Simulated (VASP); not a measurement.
Crystal: InCo3N.

```
CELL_PARAMETERS angstrom
3.82710 0.00000 0.00000
0.00000 3.82710 0.00000
0.00000 0.00000 3.82710
ATOMIC_POSITIONS crystal
In 0.00000 0.00000 0.00000
Co 0.00000 0.50000 0.50000
Co 0.50000 0.00000 0.50000
Co 0.50000 0.50000 0.00000
N 0.50000 0.50000 0.50000
```

The cell comes from a database or a generator and needn't be the stable form of this composition.

Base run:

- Program: VASP 6.6.1
- Functional: PW91
- Potentials or basis: VASP PAW PBE potentials, release 64 (In_d, Co, N)
- Cutoff: 520 eV
- k mesh: 5 × 5 × 5
- Occupations: fermi-dirac, width 0.05 eV
- Spin: collinear spin, ferromagnetic start
- Starting moments: [0.0, 2.0, 2.0, 2.0, 0.0] μB

Its results: pressure 3.0 GPa; net moment 2.43 μB per cell; site moments In -0.04; Co +0.81; N +0.09 μB.

Task: After a change of settings the same cell gave: pressure 0.0 GPa; net moment 3.35 μB per cell; site moments In -0.07; Co +1.14; N +0.14 μB. Which change was it?
A. functional from PW91 to AM05
B. functional from PW91 to LDA; potentials or basis from VASP PAW PBE potentials, release 64 (In_d, Co, N) to VASP PAW LDA potentials, release 64 (In_d, Co, N)
C. functional from PW91 to r2SCAN
D. functional from PW91 to SCAN

Result: C.

Caveats: the PAW data sets were made with another functional, which shifts forces and pressure a little.

Cost: 12 timed runs behind this (inputs of 5 atoms) took 1.7 to 8.3 min of wall time each (median 2.1 min), on one MPI rank of Intel Xeon Platinum 8259CL (Skylake/Cascade Lake). For example: LDA band structure, 1.7 min; AM05 band structure, 1.9 min; PW91 band structure, 2.5 min; SCAN band structure, 6.5 min. Each time covers all that its run computed. The hosts were shared, so the times are rough.
